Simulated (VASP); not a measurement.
# Si2N2O (Sinoite) (Cmc2_1) in VASP: further runs, part 2 of 3

VASP 6.6.1. Earlier steps stand in the parts before.

## (3) Single point, PBEsol

INCAR reads:

```
PREC = Accurate
ENCUT = 450
EDIFF = 1E-7
ISMEAR = 0
SIGMA = 0.2
LREAL = False
LASPH = True
NELM = 100
ALGO = Normal
ISIF = 2
LWAVE = False
LCHARG = False
GGA = PS
ADDGRID = False
```

KPOINTS reads:

```
Automatic mesh
0
Gamma
  3 3 3
```

POSCAR reads:

```
Si2N2O
1.0
    4.4345000000     -2.7465000000      0.0000000000
    4.4345000000      2.7465000000      0.0000000000
    0.0000000000      0.0000000000      4.8490000000
Si O N
4 2 4
Direct
    0.0327150000      0.3132170000      0.2437050000
    0.9546230000      0.6717950000      0.7300690000
    0.6838960000      0.9511570000      0.2380280000
    0.3355470000      0.0096600000      0.7458680000
    0.7771300000      0.2224410000      0.2793410000
    0.2073350000      0.7847830000      0.7801690000
    0.1029240000      0.3148440000      0.9005620000
    0.9145430000      0.6550820000      0.3864080000
    0.6521980000      0.9094290000      0.8792720000
    0.3567230000      0.0732840000      0.3779720000
```

Potentials or basis: VASP PAW PBE potentials, release 64 (Si, O, N).

On the command line:

```bash
> cat potpaw_PBE.64/Si/POTCAR potpaw_PBE.64/O/POTCAR potpaw_PBE.64/N/POTCAR > POTCAR
> mpirun -np 1 vasp_std > vasp.out
```

OUTCAR:

```text
PREC = Accurate
   ENCUT = 450
   EDIFF = 1E-7
   ISMEAR = 0
   LREAL = False
   LASPH = True
   NELM = 100
   ISIF = 2
   GGA = PS

 Found     14 irreducible k-points:

 Following reciprocal coordinates:
            Coordinates               Weight
  0.000000  0.000000  0.000000      1.000000
  0.333333 -0.000000  0.000000      2.000000
  0.000000 -0.333333  0.000000      2.000000
  0.333333  0.333333  0.000000      2.000000
 -0.333333  0.333333  0.000000      2.000000
  0.000000  0.000000  0.333333      2.000000
   k-points           NKPTS =     14   k-points in BZ     NKDIM =     14   number of bands    NBANDS=     30
   number of dos      NEDOS =    301   number of ions     NIONS =     10
   total plane-waves  NPLWV =  46656
   dimension x,y,z NGX =    36 NGY =   36 NGZ =   36
   dimension x,y,z NGXF=    72 NGYF=   72 NGZF=   72
   ions per type =               4   2   4
   NGX,Y,Z   is equivalent  to a cutoff of  11.47, 11.47, 12.34 a.u.
   NGXF,Y,Z  is equivalent  to a cutoff of  22.95, 22.95, 24.68 a.u.
 SYSTEM =  unknown system
   PREC   = accura    normal or accurate (medium, high low for compatibility)
   ISTART =      0    job   : 0-new  1-cont  2-samecut
   ICHARG =      2    charge: 1-file 2-atom 10-const
   ISPIN  =      1    spin polarized calculation?
   LNONCOLLINEAR =      F non collinear calculations
   LSORBIT =      F    spin-orbit coupling
   LASPH  =      T    aspherical Exc in radial PAW
   ENCUT  =  450.0 eV  33.07 Ry    5.75 a.u.   9.02  9.02  8.39*2*pi/ulx,y,z
   NELM   =    100;   NELMIN=  2; NELMDL= -5     # of ELM steps
   EDIFF  = 0.1E-06   stopping-criterion for ELM
   LREAL  =      F    real-space projection
   EDIFFG = 0.1E-05   stopping-criterion for IOM
   NSW    =      0    number of steps for IOM
   IBRION =     -1    ionic relax: 0-MD 1-quasi-New 2-CG
   NFREE  =      0    steps in history (QN), initial steepest desc. (CG)
   ISIF   =      2    stress and relaxation
   ISYM   =      2    0-nonsym 1-usesym 2-fastsym
   POTIM  = 0.5000    time-step for ionic-motion
   TEBEG  =    0.0;   TEEND  =   0.0 temperature during run
   PSTRESS=    0.0 pullay stress
   NELECT =      48.0000    total number of electrons
[... 18 lines left out ...]
   LRPA    =     F    only Hartree local field effects (RPA)
 non-spin polarized calculation
 Gauss-broadening in eV      SIGMA  =   0.20
  energy-cutoff  :      450.00
  volume of cell :      118.12
 maximum number of plane-waves:      2581
   NGX = 19   NGY = 19   NGZ = 17

 number of electron      47.9999999 magnetization

 Free energy of the ion-electron system (eV)
  ---------------------------------------------------
  ext. energy  EPLUGINS =         0.00000000
  ---------------------------------------------------
  free energy    TOTEN  =       -84.13862830 eV

  energy without entropy =      -84.13862830  energy(sigma->0) =      -84.13862830

 E-fermi :   4.9187     XC(G=0): -10.0189

 val. band max:        3.9651337104   @ k =   0.0000   0.0000   0.3333
 cond. band min:       8.9316770134   @ k =   0.0000   0.0000   0.0000
 fundamental gap:      4.9665433031
 Fermi energy:         4.9186758821

 k-point     1 :       0.0000    0.0000    0.0000
  band No.  band energies     occupation
      1     -15.1365      2.00000
      2     -14.5240      2.00000
      3     -12.3813      2.00000
      4     -10.9174      2.00000
      5     -10.5227      2.00000
      6      -9.9082      2.00000
[... 187 lines left out ...]
     29      11.0384      0.00000
     30      11.2668      0.00000

 [... further k-points ...]

------------------------ aborting loop because EDIFF is reached ----------------------------------------

  FORCE on cell =-STRESS in cart. coord.  units (eV):
  Direction    XX          YY          ZZ          XY          YZ          ZX
  --------------------------------------------------------------------------------------
  -------------------------------------------------------------------------------------
  Total       -0.1610861      6.1402413      2.0095639     -3.9014943      0.2861524      0.7521423
  in kB       -2.1850547     83.2893700     27.2587512    -52.9218619      3.8815168     10.2024420
  external PRESSURE =      36.1210222 kB  Pullay stress =       0.0000000 kB

 VOLUME and BASIS-vectors are now :
 -----------------------------------------------------------------------------
  energy-cutoff  :      450.00
  volume of cell :      118.12
      direct lattice vectors                 reciprocal lattice vectors
     4.434500000 -2.746500000  0.000000000     0.112752283 -0.182049882  0.000000000
     4.434500000  2.746500000  0.000000000     0.112752283  0.182049882  0.000000000
     0.000000000  0.000000000  4.849000000     0.000000000  0.000000000  0.206228088

 POSITION                                       TOTAL-FORCE (eV/Angst)
 -----------------------------------------------------------------------------------
      1.53404      0.77040      1.18173         0.288216     -0.483846     -0.680863
      7.21235     -0.77679      3.54010         1.387742     -3.447128      1.531901
      7.25064      0.73403      1.15420         2.246705      2.736235     -1.739576
      1.53082     -0.89505      3.61671        -0.870841      1.997972     -2.841775
      4.43260     -1.52345      1.35452        -1.697869     -0.595690      0.408077
      4.39955      1.58596      3.78304        -2.133319     -0.269909      0.148895
      1.85259      0.58204      4.36683         1.766546      3.135666     -1.589475
      6.96050     -0.71261      1.87369        -0.995664     -2.039893      0.060980
      6.92503      0.70648      4.26359         1.146076     -2.006496      2.235201
      1.90687     -0.77847      1.83279        -1.137593      0.973089      2.466636
 -----------------------------------------------------------------------------------
    total drift:                                0.000222      0.000006     -0.000273

  FREE ENERGIE OF THE ION-ELECTRON SYSTEM (eV)
  ---------------------------------------------------
  free  energy   TOTEN  =       -84.1386282955 eV

  energy  without entropy=      -84.1386282955  energy(sigma->0) =      -84.13862830
```

OSZICAR:

```text
N       E                     dE             d eps       ncg     rms          rms(c)
DAV:   1     0.245399052029E+03    0.24540E+03   -0.22572E+04   840   0.131E+03
DAV:   2    -0.768030498428E+02   -0.32220E+03   -0.31062E+03  1134   0.298E+02
DAV:   3    -0.952445421811E+02   -0.18441E+02   -0.18360E+02  1008   0.806E+01
DAV:   4    -0.955517901283E+02   -0.30725E+00   -0.30660E+00  1048   0.111E+01
DAV:   5    -0.955584009179E+02   -0.66108E-02   -0.66085E-02   984   0.156E+00    0.255E+01
DAV:   6    -0.843790405035E+02    0.11179E+02   -0.44408E+01   984   0.329E+01    0.120E+01
DAV:   7    -0.842039638096E+02    0.17508E+00   -0.17793E+00  1112   0.697E+00    0.528E+00
DAV:   8    -0.841395420406E+02    0.64422E-01   -0.10100E-01  1002   0.207E+00    0.178E+00
DAV:   9    -0.841366801480E+02    0.28619E-02   -0.24310E-02   996   0.108E+00    0.307E-01
DAV:  10    -0.841377167357E+02   -0.10366E-02   -0.24105E-03  1088   0.360E-01    0.168E-01
DAV:  11    -0.841384554190E+02   -0.73868E-03   -0.77092E-04  1008   0.177E-01    0.637E-02
DAV:  12    -0.841385959889E+02   -0.14057E-03   -0.13475E-04  1008   0.763E-02    0.148E-02
DAV:  13    -0.841386211432E+02   -0.25154E-04   -0.41905E-05  1072   0.379E-02    0.829E-03
DAV:  14    -0.841386261957E+02   -0.50525E-05   -0.62016E-06  1002   0.174E-02    0.375E-03
DAV:  15    -0.841386281486E+02   -0.19528E-05   -0.27907E-06  1008   0.106E-02    0.276E-03
DAV:  16    -0.841386282778E+02   -0.12927E-06   -0.47531E-07   904   0.463E-03    0.143E-03
DAV:  17    -0.841386282955E+02   -0.17692E-07   -0.27103E-07   760   0.386E-03
   1 F= -.84138628E+02 E0= -.84138628E+02  d E =-.131404E-11
```

Run time: 21 s. Hardware: 1 thread of Intel Xeon 6975P-C (Granite Rapids), shared host; peak memory 0.2 GiB.

The run converged, but some of its settings lie outside the range that counts as converged, so its numbers aren't taken as properties of the crystal.

Results:

```
Free energy            : -84.1386 eV
Largest force          : 4.019 eV/Å
Band gap on the k mesh : 4.97 eV, indirect (least direct gap 4.99 eV)
```

Caveat: the k mesh is coarse (spacing up to 0.45 Å⁻¹), so the values aren't converged; the cutoff is under 1.25 times the usual one of these potentials, so pressure, stress and relaxed cells hold a basis-set (Pulay) error; the PAW data sets were made with another functional, which shifts forces and pressure a little; an odd mesh through Γ misses points on the zone boundary, where band edges often lie.

## (4) Single point, PBEsol

Changes to INCAR since step 3:

```diff
@@ -4,3 +4,3 @@
 ISMEAR = 0
-SIGMA = 0.2
+SIGMA = 0.01
 LREAL = False
```

KPOINTS is that of step 3.

POSCAR is that of step 3.

On the command line:

```bash
> cat potpaw_PBE.64/Si/POTCAR potpaw_PBE.64/O/POTCAR potpaw_PBE.64/N/POTCAR > POTCAR
> mpirun -np 1 vasp_std > vasp.out
```

It took 21 s on 1 thread of Intel Xeon 6975P-C (Granite Rapids), shared host; peak memory 0.21 GiB.

The run converged, but some of its settings lie outside the range that counts as converged, so its numbers aren't taken as properties of the crystal.

What came out:

```yaml
Free_energy: -84.1386 eV
Largest_force: 4.019 eV/Å
Band_gap_on_the_k_mesh: 4.97 eV, indirect (least direct gap 4.99 eV)
```

Caveat: the k mesh is coarse (spacing up to 0.45 Å⁻¹), so the values aren't converged; the cutoff is under 1.25 times the usual one of these potentials, so pressure, stress and relaxed cells hold a basis-set (Pulay) error; the PAW data sets were made with another functional, which shifts forces and pressure a little; an odd mesh through Γ misses points on the zone boundary, where band edges often lie.

[end of part 2 of 3]
